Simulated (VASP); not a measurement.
## FeB2 under changes of volume

One of the cells (8.286 Å³/atom); the others are scaled copies at fixed shape and fractional positions:

```xyz
3
Lattice="3.0652 0.0000 0.0000 -1.5326 2.6545 0.0000 0.0000 0.0000 3.0551" Properties=species:S:1:pos:R:3 pbc="T T T"
Fe    0.0000    0.0000    0.0000
B     1.5326    0.8848    1.5275
B     0.0000    1.7697    1.5275
```

| Property | Result |
| --- | --- |
| Program | VASP 6.6.1 |
| Functional | PBE |
| Potentials or basis | VASP PAW PBE potentials, release 64 (Fe, B) |
| Cutoff | 520 eV |
| k mesh | 10 × 10 × 9 |
| Occupations | fermi-dirac, width 0.05 eV |
| Spin | collinear spin, ferromagnetic start |
| Starting moments | [3.0, 0.0, 0.0] μB |

```tsv
volume (Å³/atom)	energy over the lowest point (meV/atom)	pressure (GPa)	moment (μB per cell)
7.636	0.00	-7.2	1.00
7.799	6.09	-6.3	1.87
7.961	13.62	-9.2	2.08
8.286	36.07	-14.2	2.44
8.448	?	?	?
8.611	70.09	-19.7	2.59
```

**Question.** What does the run at 8.448 Å³/atom give?

**Answer.** Energy over the lowest point 51.57 meV/atom; pressure -17.0 GPa; moment 2.53 μB per cell.

Worked out: A Birch-Murnaghan fit of order 3 (a polynomial in V^(-2/3)) to the other rows has no minimum within the range. It gives 51.43 meV/atom at 8.448 Å³/atom, against the run's 51.57, and -dE/dV = -16.7 GPa, against -17.0. A parabola through the other rows of the moment, of slope -0.0527 μB per Å³/atom there, gives 2.61 μB, against the run's 2.53.

Energies are extrapolated to zero smearing.

Caveats: a cell with one magnetic atom can't hold antiferromagnetic order, which such compounds often take.

Cost: 6 timed runs behind this (PBE equation of state; inputs of 3 atoms) needed 37 to 93 s of wall time each (median 46 s), on one MPI rank of Intel Xeon Platinum 8488C (Sapphire Rapids). Launch command: `mpirun -np 1 vasp_std > vasp.out`. The hosts were shared with other jobs.
